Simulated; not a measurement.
A run of the program is set up as follows.

Contents of input.yaml:

```yaml
crystal:
  lattice:
    - [0.0, 2.625, 2.625]
    - [2.625, 0.0, 2.625]
    - [2.625, 2.625, 0.0]
  atoms:
    - { symbol: Zr, position: [0.0, 0.0, 0.0] }
    - { symbol: S, position: [0.5, 0.5, 0.5] }
hamiltonian:
  xc: pbe
  pseudopotentials: { kind: paw }
kpoints:
  mp_grid: { grid: [9, 9, 9] }
scf:
  occupations: { method: gaussian, width: 0.02 }
output:
  forces: true
  stress: true
  eigenvalues: true
```

Potentials or basis: built-in PAW.

The run is started by

```console
$ dft run input.yaml --threads 2 --pin off --max-ram 5632MiB --backend cpu --events-out ev --progress --plain --runs-dir out
```

(1) Predict the pressure.

(2) Predict the band gap on the k mesh.

Results:

(1) -1.7 GPa.

(2) none (metal or under the smearing width).

A run of the PBE single point behind this (2 atoms in its input) took 0.92 s of wall time on 2 threads of Arm Neoverse V1, with a peak memory of 0.3 GiB. The host was shared, so the time is rough. The program was a development build.
